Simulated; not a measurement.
Predict the output of the script below (Python API).

Input file `POSCAR_cain`:
```text
CaIn
1.0
   3.84336532    0.00000000    0.00000000
   0.00000000    3.84336532    0.00000000
   0.00000000    0.00000000    3.84336532
Ca In
1 1
Direct
   0.00000000    0.00000000    0.00000000
   0.50000000    0.50000000    0.50000000
```

Script `edit_cain.py`:
```python
# -*- coding: utf-8 -*-
"""Keys set on an Input object, for CaIn."""

import warnings

import dft as az
from ase.io import read
from tabulate import tabulate

warnings.simplefilter("ignore", az.DeckWarning)

atoms = read("POSCAR_cain", format="vasp")
structure = az.Crystal.from_ase(atoms)

job = structure.calculation()
job = job.functional("pbesol", dispersion="D4")
job = job.pseudopotentials("paw")
job = job.basis(260)
job = job.accuracy("medium").kpoints(6, shift=0.5)
job = job.occupations(az.OccupationsMethod.FERMI_DIRAC)
job = job.mixing("anderson", ndim=12, beta=0.4)
job = job.band_table()
typed = job.input()
rows = []
for value in [0.1, 0.3, 0.6]:
    edited = typed.set(az.key.scf.mixing.beta, value)
    r = az.Session.from_dict(edited).plan().execute().report
    rows.append((value, r["free_energy_ev"], r["n_iterations"], len(r["eigenvalues_ev"][0]) if "eigenvalues_ev" in r else 0))
print(tabulate(rows, headers=["beta", "F eV", "iterations", "bands listed"], floatfmt=".4f", tablefmt="plain"))
print(edited.to_yaml())
```

```console
$ python edit_cain.py
  beta        F eV    iterations    bands listed
0.1000  -7319.6799            10              16
0.3000  -7319.6799             9              16
0.6000  -7319.6799             7              16
crystal:
  lattice:
    - [3.84336532, 0.0, 0.0]
    - [0.0, 3.84336532, 0.0]
    - [0.0, 0.0, 3.84336532]
  atoms:
    - { symbol: Ca, position: [0.0, 0.0, 0.0] }
    - { symbol: In, position: [0.5, 0.5, 0.5] }
accuracy: medium
basis:
  ecutwfc: 260.0
kpoints:
  mp_grid:
    grid: [6, 6, 6]
    shift: [0.5, 0.5, 0.5]
hamiltonian:
  xc: pbesol
  dispersion: d4
  pseudopotentials:
    kind: paw
scf:
  mixing:
    algorithm: anderson
    beta: 0.6
    ndim: 12
  occupations:
    method: fermi_dirac
output:
  eigenvalues: true
```

The settings weren't tested for convergence. The cutoff lies under the one recommended for these potentials. Dispersion corrections can be off by several per cent in the lattices of metals, and by several GPa in the pressure at a fixed cell. For a metal this k-point mesh is coarse: on a finer one energies can move by several to tens of meV an atom and pressures by half a GPa or more, differences at one mesh by less. The structure comes from a database of computed cells and needn't be a stable or known phase. The script silences the warnings on its input, which a real study should read. Finished in 2.3 s on 1 thread of Arm Neoverse V2 (shared host), peak memory 0.38 GiB.

(A comment or docstring line of the script was reworded after the run, the code is as it ran; lines on the test bed's own set-up are left out of the output.)
